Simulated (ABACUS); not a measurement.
WO3 under changes of volume

One of the cells (13.785 Å³/atom); the others are scaled copies at fixed shape and fractional positions:

```
W O
1.0
     3.80620    0.00000    0.00000
     0.00000    3.80620    0.00000
     0.00000    0.00000    3.80620
W O
1 3
Direct
  0.00000 0.00000 0.00000
  0.50000 0.00000 0.00000
  0.00000 0.50000 0.00000
  0.00000 0.00000 0.50000
```

The cell comes from a database or a generator and needn't be the stable form of this composition.

| Property | Result |
| --- | --- |
| Program | ABACUS 3.10.1 |
| Functional | PBE |
| Potentials or basis | PseudoDojo NC SR 0.4.1 PBE standard |
| Cutoff | 1143 eV |
| Density cutoff | 4572 eV |
| Basis | plane waves |
| k mesh | 7 × 7 × 7 |
| Occupations | fermi-dirac, width 0.05 eV |
| Spin | no spin polarisation |

```csv
volume (Å³/atom),energy over the lowest point (meV/atom),pressure (GPa),gap on the mesh (eV)
12.958,?,?,?
13.234,30.07,14.0,0.80
13.510,10.90,8.2,0.76
13.785,1.19,3.0,0.73
14.061,0.00,-1.7,0.70
14.337,6.43,-5.9,0.67
14.612,19.70,-9.6,0.64
```

Task: What does the run at 12.958 Å³/atom give?

Result: Energy over the lowest point 59.83 meV/atom; pressure 20.5 GPa; gap on the mesh 0.83 eV.

Worked out: A Birch-Murnaghan fit of order 3 (a polynomial in V^(-2/3)) to the other rows has its minimum at 13.96 Å³/atom with B0 = V·E''(V) = 233 GPa and B' = 4.4. It gives 59.81 meV/atom at 12.958 Å³/atom, against the run's 59.83, and -dE/dV = 20.6 GPa, against 20.5. A straight line through the other rows of the gap, of slope -1.59 eV per unit of ln V, extrapolates to 0.83 eV, against the run's 0.83.

Energies are extrapolated to zero smearing.

Caveats: spin-orbit coupling is left out, which moves the levels of the heavy elements; an odd mesh through Γ misses points on the zone boundary, where band edges often lie.

Cost: 7 timed runs behind this (PBE equation of state; inputs of 4 atoms) took 4.3 to 5 s of wall time each (median 4.7 s), on 4 MPI ranks of AMD EPYC 9R45 (Zen 5). Launch command: `OMP_NUM_THREADS=1 mpirun -np 4 abacus > log`. The hosts were shared with other jobs.
